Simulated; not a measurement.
Runs of the program on SnAs. Symmetry: Fm-3m, No. 225, cubic system. Conventional cell: a = 5.681 Å, b = 5.681 Å, c = 5.681 Å, α = 90.00°, β = 90.00°, γ = 90.00°. Sn (site symmetry m-3m) is surrounded by 6 As at 2.84 Å. Around As (site symmetry m-3m) lie 6 Sn at 2.84 Å.

```tsv
task	level	potentials or basis	spin	cell	k mesh	cutoff (eV)	smearing	gap on the mesh (eV)	pressure (GPa)	relaxed volume (Å³/atom)
relaxation of cell and atoms	RPBE	all-electron LAPW, scalar-relativistic	off	relaxed	8 × 8 × 8	-	fermi-dirac 0.05 eV	-	0.0	(b)
single point	LDA	all-electron LAPW, scalar-relativistic	off	as given	8 × 8 × 8	228	gaussian 0.02 eV	none	-0.3	-
single point	PBE	all-electron LAPW, scalar-relativistic	off	as given	8 × 8 × 8	228	gaussian 0.029 eV	none	4.9	-
phonons	PBEsol	all-electron LAPW, scalar-relativistic	off	as given	6 × 6 × 6	247	fermi-dirac 0.05 eV	none	-	-
single point	PBE	all-electron LAPW, scalar-relativistic	off	as given	8 × 8 × 8	228	gaussian 0.02 eV	none	4.9	-
relaxation of cell and atoms	PBEsol	all-electron LAPW, scalar-relativistic	off	relaxed	8 × 8 × 8	-	fermi-dirac 0.05 eV	-	0.0	23.36
single point	PBE	all-electron LAPW, scalar-relativistic	off	as given	8 × 8 × 8	228	gaussian 0.019 eV	none	4.9	-
band structure	PBE	all-electron LAPW, relativistic spinors	SOC, no magnetisation	as given	6 × 6 × 6	228	fermi-dirac 0.05 eV	-	4.5	-
single point	PBE	all-electron LAPW, scalar-relativistic	off	as given	8 × 8 × 8	228	gaussian 0.026 eV	none	4.9	-
relaxation of cell and atoms	revPBE+D4	all-electron LAPW, scalar-relativistic	off	relaxed	8 × 8 × 8	-	fermi-dirac 0.05 eV	-	0.0	(a)
single point	PBE	all-electron LAPW, scalar-relativistic	off	as given	8 × 8 × 8	228	gaussian 0.013 eV	none	4.9	-
band structure	PBEsol	all-electron LAPW, relativistic spinors	SOC, no magnetisation	as given	6 × 6 × 6	228	fermi-dirac 0.05 eV	-	1.1	-
```

Alike in all rows: basis error allowed 0.001 eV/atom.

**Question.** Fill in the values left out.

**Answer.** (a) 23.20; (b) 25.14.

Caveats: the k mesh is thin for a metal, which can move the energy by tens of meV per atom (some runs); a metal's response needs a denser mesh (some runs).

A k mesh can miss the band edges, and rows without SOC leave out spin-orbit coupling on As, Sn.

A gap of «none» marks a metal or a gap under the smearing width.

Cost: 12 timed runs behind this needed 6 to 80 s of wall time each (median 13 s), on one thread of Arm Neoverse V1 or Arm Neoverse V2. Among them: PBE single point (5 runs, 2 atoms), 6 to 7.8 s each; LDA single point (2 atoms), 8.7 s; PBEsol phonon run, 20 s; PBEsol cell relaxation (2 atoms), 22 s; PBEsol band structure with spin-orbit coupling (2 atoms), 64 s; PBE band structure with spin-orbit coupling (2 atoms), 80 s. Launch command: `dft run input.yaml --threads 1 --pin off --max-ram 3072MiB --backend cpu --events-out ev --progress --plain --runs-dir out`. The times give a sense of scale, and aren't a controlled comparison. The hosts were shared, and the program was a development build.
